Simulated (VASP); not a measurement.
# Ti2O (P-3m1) in VASP: further runs

The runs below take Ti2O through single point, with PBE.

Everything below comes from runs of VASP 6.6.1. Logs are shortened: lines on timing, memory, paths and dates and some standing lists are left out, and cuts for length are marked.

### 1 The crystal as given

The structure is trigonal, space group P-3m1 (No. 164). Conventional cell: a = 2.919 Å, b = 2.919 Å, c = 4.713 Å, α = 90.00°, β = 90.00°, γ = 120.00°. Ti (site symmetry 3m) has 3 O at 2.14 Å as nearest neighbours. Around O (site symmetry -3m) lie 6 Ti at 2.14 Å.

### 2 Single point, PBE

Input file INCAR:

```
SYSTEM = Ti2O
ADDGRID = .False.
ALGO = Normal
EDIFF = 1E-6
ENCUT = 800
GGA = PE
ISIF = 2
ISMEAR = 0
LASPH = .True.
LCHARG = .False.
LREAL = .False.
LWAVE = .False.
NELM = 100
PREC = Accurate
SIGMA = 0.01
```

Input file KPOINTS:

```
k-points
0
Gamma
  8 8 4
  0 0 0
```

Input file POSCAR:

```
Ti2O
1.0
    2.9194000000      0.0000000000      0.0000000000
   -1.4597000000      2.5282745638      0.0000000000
    0.0000000000      0.0000000000      4.7130000000
Ti O
2 1
Direct
    0.3122740000      0.6520910000      0.7058380000
    0.6844540000      0.3305170000      0.2873400000
   -0.0178690000     -0.0046390000      0.0063140000
```

Potentials or basis: VASP PAW PBE potentials, release 64 (Ti_sv, O_h).

Launch:

```
cat potpaw_PBE.64/Ti_sv/POTCAR potpaw_PBE.64/O_h/POTCAR > POTCAR
mpirun -np 1 vasp_std > vasp.out
```

OUTCAR:

```text
SYSTEM = Ti2O
   EDIFF = 1E-6
   ENCUT = 800
   GGA = PE
   ISIF = 2
   ISMEAR = 0
   LASPH = .True.
   LREAL = .False.
   NELM = 100
   PREC = Accurate

 Found    132 irreducible k-points:

 Following reciprocal coordinates:
            Coordinates               Weight
  0.000000  0.000000  0.000000      1.000000
  0.125000  0.000000  0.000000      2.000000
  0.000000  0.125000  0.000000      2.000000
 -0.125000  0.125000  0.000000      2.000000
  0.250000  0.000000  0.000000      2.000000
  0.000000  0.250000  0.000000      2.000000
   k-points           NKPTS =    132   k-points in BZ     NKDIM =    132   number of bands    NBANDS=     19
   number of dos      NEDOS =    301   number of ions     NIONS =      3
   total plane-waves  NPLWV =  37632
   dimension x,y,z NGX =    28 NGY =   28 NGZ =   48
   dimension x,y,z NGXF=    56 NGYF=   56 NGZF=   96
   ions per type =               2   1
   NGX,Y,Z   is equivalent  to a cutoff of  15.94, 15.94, 16.93 a.u.
   NGXF,Y,Z  is equivalent  to a cutoff of  31.89, 31.89, 33.86 a.u.
 SYSTEM =  Ti2O
   PREC   = accura    normal or accurate (medium, high low for compatibility)
   ISTART =      0    job   : 0-new  1-cont  2-samecut
   ICHARG =      2    charge: 1-file 2-atom 10-const
   ISPIN  =      1    spin polarized calculation?
   LNONCOLLINEAR =      F non collinear calculations
   LSORBIT =      F    spin-orbit coupling
   LASPH  =      T    aspherical Exc in radial PAW
   ENCUT  =  800.0 eV  58.80 Ry    7.67 a.u.   6.73  6.73 10.87*2*pi/ulx,y,z
   NELM   =    100;   NELMIN=  2; NELMDL= -5     # of ELM steps
   EDIFF  = 0.1E-05   stopping-criterion for ELM
   LREAL  =      F    real-space projection
   EDIFFG = 0.1E-04   stopping-criterion for IOM
   NSW    =      0    number of steps for IOM
   IBRION =     -1    ionic relax: 0-MD 1-quasi-New 2-CG
   NFREE  =      0    steps in history (QN), initial steepest desc. (CG)
   ISIF   =      2    stress and relaxation
   ISYM   =      2    0-nonsym 1-usesym 2-fastsym
   POTIM  = 0.5000    time-step for ionic-motion
   TEBEG  =    0.0;   TEEND  =   0.0 temperature during run
   PSTRESS=    0.0 pullay stress
   NELECT =      30.0000    total number of electrons
   NUPDOWN=      -1.0000    fix difference up-down
   EMIN   =  10.00;   EMAX   =-10.00  energy-range for DOS
   EFERMI =   0.00;   METHOD = LEGACY
   ISMEAR =     0;   SIGMA  =   0.01  broadening in eV -4-tet -1-fermi 0-gaus
   EFERMI_NEDOS =   21; number of points for ismear=-14 and -15
   IALGO  =     38    algorithm
   IMIX   =      4    mixing-type and parameters
     AMIX     =   0.40;   BMIX     =  1.00
     AMIX_MAG =   1.60;   BMIX_MAG =  1.00
  volume/ion in A,a.u.               =      11.60        78.25
  Fermi-wavevector in a.u.,A,eV,Ry     =   1.558273  2.944709 33.037859  2.428214
  Thomas-Fermi vector in A             =   2.661801
   LORBIT       =      0    0 simple, 1 ext, 2 COOP (PROOUT), +10 PAW based schemes
   GGA     = PE    functional components
   LHFCALC =     F    Hartree Fock is set to
   AEXX    =    0.0000 exact exchange contribution
   IVDW    =     0    specifies the selected vdW correction
   LEPSILON=     F    determine dielectric tensor
   LRPA    =     F    only Hartree local field effects (RPA)
 non-spin polarized calculation
 Gauss-broadening in eV      SIGMA  =   0.01
  energy-cutoff  :      800.00
  volume of cell :       34.79
 maximum number of plane-waves:      1822
   NGX = 13   NGY = 13   NGZ = 21

 number of electron      30.0000000 magnetization

 Free energy of the ion-electron system (eV)
  ---------------------------------------------------
  ext. energy  EPLUGINS =         0.00000000
  ---------------------------------------------------
  free energy    TOTEN  =       -25.68619587 eV

  energy without entropy =      -25.68615178  energy(sigma->0) =      -25.68617383

 E-fermi :  10.7261     XC(G=0): -12.5041

 val. band max:       10.6932140647   @ k =   0.3750   0.0000   0.5000
 cond. band min:      10.7260884685   @ k =   0.0000   0.3750   0.5000
 fundamental gap:      0.0328744038
 Fermi energy:        10.7260880994

 k-point     1 :       0.0000    0.0000    0.0000
  band No.  band energies     occupation
      1     -46.5493      2.00000
      2     -46.3118      2.00000
      3     -23.3051      2.00000
      4     -22.5082      2.00000
      5     -22.4627      2.00000
      6     -22.3518      2.00000
      7     -22.3323      2.00000
      8     -22.2808      2.00000
      9     -10.1540      2.00000
     10       3.3235      2.00000
     11       5.3065      2.00000
     12       5.4200      2.00000
     13       6.8308      2.00000
     14       9.8133      2.00000
     15      10.8287      0.00000
     16      10.9035      0.00000
     17      11.2154      0.00000
     18      11.3627      0.00000
     19      11.4609      0.00000

 k-point     2 :       0.1250    0.0000    0.0000
  band No.  band energies     occupation
      1     -46.5288      2.00000
      2     -46.3087      2.00000
      3     -23.2591      2.00000
      4     -22.6201      2.00000
      5     -22.4971      2.00000
      6     -22.3956      2.00000
      7     -22.3353      2.00000
      8     -22.3035      2.00000
      9     -10.0654      2.00000
     10       3.4729      2.00000
     11       4.7473      2.00000
     12       5.2260      2.00000
     13       7.3482      2.00000
     14       9.3470      2.00000
     15      10.7943      0.00000
     16      11.0150      0.00000
     17      11.4126      0.00000
     18      11.5244      0.00000
     19      11.8773      0.00000

 k-point     3 :       0.0000    0.1250    0.0000
  band No.  band energies     occupation
      1     -46.5299      2.00000
      2     -46.3075      2.00000
      3     -23.2615      2.00000
      4     -22.5993      2.00000
      5     -22.5156      2.00000
      6     -22.4080      2.00000
      7     -22.3355      2.00000
      8     -22.2910      2.00000
      9     -10.0664      2.00000
     10       3.4718      2.00000
     11       4.6860      2.00000
     12       5.3068      2.00000
     13       7.3498      2.00000
     14       9.3351      2.00000
     15      10.6553      2.00000
     16      10.9697      0.00000
     17      11.4430      0.00000
     18      11.7476      0.00000
     19      11.8097      0.00000

 k-point     4 :      -0.1250    0.1250    0.0000
  band No.  band energies     occupation
      1     -46.5303      2.00000
      2     -46.3070      2.00000
      3     -23.2624      2.00000
      4     -22.5910      2.00000
      5     -22.5243      2.00000
      6     -22.4119      2.00000
      7     -22.3313      2.00000
      8     -22.2902      2.00000
      9     -10.0668      2.00000
     10       3.4704      2.00000
     11       4.6722      2.00000
     12       5.3300      2.00000
     13       7.3523      2.00000
     14       9.3184      2.00000
     15      10.6310      2.00000
     16      10.9340      0.00000
     17      11.5102      0.00000
     18      11.7274      0.00000
     19      11.8112      0.00000

 k-point     5 :       0.2500    0.0000    0.0000
  band No.  band energies     occupation
      1     -46.4752      2.00000
      2     -46.3048      2.00000
      3     -23.1482      2.00000
      4     -22.8369      2.00000
      5     -22.5739      2.00000
      6     -22.5674      2.00000
      7     -22.3501      2.00000
      8     -22.3352      2.00000
      9      -9.8603      2.00000
     10       3.6786      2.00000
     11       3.7955      2.00000
     12       5.0099      2.00000
     13       7.9819      2.00000
     14       9.0670      2.00000
     15      10.1213      2.00000
     16      11.3571      0.00000
     17      11.8524      0.00000
     18      12.1558      0.00000
     19      12.4146      0.00000

 k-point     6 :       0.0000    0.2500    0.0000
  band No.  band energies     occupation
      1     -46.4801      2.00000
      2     -46.2997      2.00000
      3     -23.1570      2.00000
      4     -22.8209      2.00000
      5     -22.5855      2.00000
      6     -22.5766      2.00000
      7     -22.3616      2.00000
      8     -22.3108      2.00000
      9      -9.8651      2.00000
     10       3.6364      2.00000
     11       3.8020      2.00000
     12       5.0971      2.00000
     13       7.9753      2.00000
     14       8.9830      2.00000
     15      10.1019      2.00000
     16      11.2058      0.00000
     17      11.9248      0.00000
     18      12.2885      0.00000
     19      12.4796      0.00000

 [... further k-points ...]

------------------------ aborting loop because EDIFF is reached ----------------------------------------

  FORCE on cell =-STRESS in cart. coord.  units (eV):
  Direction    XX          YY          ZZ          XY          YZ          ZX
  --------------------------------------------------------------------------------------
  -------------------------------------------------------------------------------------
  Total        1.8155476      1.5993250      4.2762855      0.1647730      0.1123157      0.0389386
  in kB       83.6186121     73.6600513    196.9527244      7.5889435      5.1729218      1.7933921
  external PRESSURE =     118.0771293 kB  Pullay stress =       0.0000000 kB

 VOLUME and BASIS-vectors are now :
 -----------------------------------------------------------------------------
  energy-cutoff  :      800.00
  volume of cell :       34.79
      direct lattice vectors                 reciprocal lattice vectors
     2.919400000  0.000000000  0.000000000     0.342536138  0.197763331  0.000000000
    -1.459700000  2.528274564  0.000000000     0.000000000  0.395526662  0.000000000
     0.000000000  0.000000000  4.713000000     0.000000000  0.000000000  0.212179079

 POSITION                                       TOTAL-FORCE (eV/Angst)
 -----------------------------------------------------------------------------------
     -0.04020      1.64867      3.32661         0.179693      0.154311      2.796005
      1.51574      0.83564      1.35423        -0.537444     -0.047434     -2.220850
      1.41430      2.51655      0.02976         0.357752     -0.106877     -0.575155
 -----------------------------------------------------------------------------------
    total drift:                               -0.000542      0.001046      0.000548

  FREE ENERGIE OF THE ION-ELECTRON SYSTEM (eV)
  ---------------------------------------------------
  free  energy   TOTEN  =       -25.6861958715 eV

  energy  without entropy=      -25.6861517826  energy(sigma->0) =      -25.68617383
```

Wall time 87 s (1 thread of Intel Xeon Platinum 8559C (Emerald Rapids), shared host); peak memory 0.29 GiB.

These settings aren't checked as converged: the numbers below hold their error.

What came out:

* Free energy: -25.6862 eV
* Largest force: 2.806 eV/Å
* Band gap on the k mesh: none (metal or under the smearing width)

Caveat: the cutoff is under 1.25 times the usual one of these potentials, so pressure, stress and relaxed cells hold a basis-set (Pulay) error; semilocal functionals often make such compounds metallic where correlation or magnetic order opens a gap, which also shifts bond lengths.

### 3 Single point, PBE

Edit INCAR of step 2 so:

```diff
@@ -13,3 +13,3 @@
 NELM = 100
-PREC = Accurate
-SIGMA = 0.01
+PREC = Low
+SIGMA = 0.05
```

KPOINTS is that of step 2.

Input file POSCAR:

```
Ti2O
1.0
    2.9194000000      0.0000000000      0.0000000000
   -1.4597000000      2.5282745638      0.0000000000
    0.0000000000      0.0000000000      4.7130000000
Ti O
2 1
Direct
    0.3333333333      0.6666666667      0.7212600000
    0.6666666667      0.3333333333      0.2787400000
    0.0000000000      0.0000000000      0.0000000000
```

Potentials or basis: VASP PAW PBE potentials, release 64 (Ti_sv, O_h).

Launch:

```
cat potpaw_PBE.64/Ti_sv/POTCAR potpaw_PBE.64/O_h/POTCAR > POTCAR
mpirun -np 1 vasp_std > vasp.out
```

Run time: 13 s. Hardware: 1 thread of Intel Xeon Platinum 8559C (Emerald Rapids), shared host; peak memory 0.14 GiB.

The run converged, but some of its settings lie outside the range that counts as converged, so its numbers aren't taken as properties of the crystal.

Results:

```
Free energy            : -25.9277 eV
Largest force          : 1.077 eV/Å
Band gap on the k mesh : none (metal or under the smearing width)
```

Caveat: the cutoff is under 1.25 times the usual one of these potentials, so pressure, stress and relaxed cells hold a basis-set (Pulay) error; semilocal functionals often make such compounds metallic where correlation or magnetic order opens a gap, which also shifts bond lengths; forces of over 1 eV/Å show positions far from the minimum, so gaps and moduli don't describe the material at rest.

### 4 Single point, PBE

INCAR is that of step 3.

KPOINTS is that of step 3.

Input file POSCAR:

```
Ti2O
1.0
    2.9194000000      0.0000000000      0.0000000000
   -1.4597000000      2.5282745638      0.0000000000
    0.0000000000      0.0000000000      4.7130000000
Ti O
2 1
Direct
    0.3122740000      0.6520910000      0.7058380000
    0.6844540000      0.3305170000      0.2873400000
   -0.0178690000     -0.0046390000      0.0063140000
```

Launch:

```
cat potpaw_PBE.64/Ti_sv/POTCAR potpaw_PBE.64/O_h/POTCAR > POTCAR
mpirun -np 1 vasp_std > vasp.out
```

Wall time 49 s (1 thread of Intel Xeon Platinum 8559C (Emerald Rapids), shared host); peak memory 0.24 GiB.

The run converged, but some of its settings lie outside the range that counts as converged, so its numbers aren't taken as properties of the crystal.

What came out:

| Quantity | Value |
| --- | --- |
| Free energy | -25.6883 eV |
| Largest force | 2.805 eV/Å |
| Band gap on the k mesh | none (metal or under the smearing width) |

Caveat: the cutoff is under 1.25 times the usual one of these potentials, so pressure, stress and relaxed cells hold a basis-set (Pulay) error; semilocal functionals often make such compounds metallic where correlation or magnetic order opens a gap, which also shifts bond lengths.

### 5 Single point, PBE

Edit INCAR of step 4 so:

```diff
@@ -13,3 +13,3 @@
 NELM = 100
-PREC = Low
+PREC = Normal
 SIGMA = 0.05
```

KPOINTS is that of step 4.

Input file POSCAR:

```
Ti2O
1.0
    2.9194000000      0.0000000000      0.0000000000
   -1.4597000000      2.5282745638      0.0000000000
    0.0000000000      0.0000000000      4.7130000000
Ti O
2 1
Direct
    0.3333333333      0.6666666667      0.7212600000
    0.6666666667      0.3333333333      0.2787400000
    0.0000000000      0.0000000000      0.0000000000
```

Launch:

```
cat potpaw_PBE.64/Ti_sv/POTCAR potpaw_PBE.64/O_h/POTCAR > POTCAR
mpirun -np 1 vasp_std > vasp.out
```

It took 14 s on 1 thread of Intel Xeon Platinum 8559C (Emerald Rapids), shared host; peak memory 0.16 GiB.

These settings aren't checked as converged: the numbers below hold their error.

Results:

```
Free energy            : -25.9282 eV
Largest force          : 1.077 eV/Å
Band gap on the k mesh : none (metal or under the smearing width)
```

Caveat: the cutoff is under 1.25 times the usual one of these potentials, so pressure, stress and relaxed cells hold a basis-set (Pulay) error; semilocal functionals often make such compounds metallic where correlation or magnetic order opens a gap, which also shifts bond lengths; forces of over 1 eV/Å show positions far from the minimum, so gaps and moduli don't describe the material at rest.

### 6 For comparison

An earlier run on the cell as given: functional PBE; potentials or basis VASP PAW PBE potentials, release 64 (Ti_sv, O); cutoff 520 eV; k mesh 10 × 10 × 6; occupations fermi-dirac, width 0.05 eV; no spin polarisation.

- Pressure: 12.1 GPa
- Largest force: 1.061 eV/Å
- Band gap on the k mesh: none (metal or under the smearing width)
